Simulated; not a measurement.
SiRu:

```xyz
2
Lattice="2.9161 0.0000 0.0000 0.0000 2.9161 0.0000 0.0000 0.0000 2.9161" Properties=species:S:1:pos:R:3 pbc="T T T"
Ru    0.0000    0.0000    0.0000
Si    1.4581    1.4581    1.4581
```

The cell comes from a database or a generator and needn't be the stable form of this composition.

Base run:

```yaml
Program: an electronic-structure code
Functional: r2SCAN
Potentials_or_basis: all-electron LAPW, scalar-relativistic
Cutoff: 250 eV (chosen from the basis error)
Basis_error_allowed: 0.001 eV/atom
k_mesh: 9 × 9 × 9
Occupations: fermi-dirac, width 0.05 eV
Spin: no spin polarisation
```

Its results: pressure -0.3 GPa.

**Question.** The run is repeated on the same cell with these changes: functional from r2SCAN to PBEsol. What comes out?

**Answer.** Pressure -1.4 GPa.

Wall-clock times with 2 atoms in the input: PBEsol band structure, 8.8 s; r2SCAN band structure, 12 s. They ran on one thread of Arm Neoverse V1. This isn't a like-for-like benchmark. The hosts were shared with other jobs. The program was a development build.
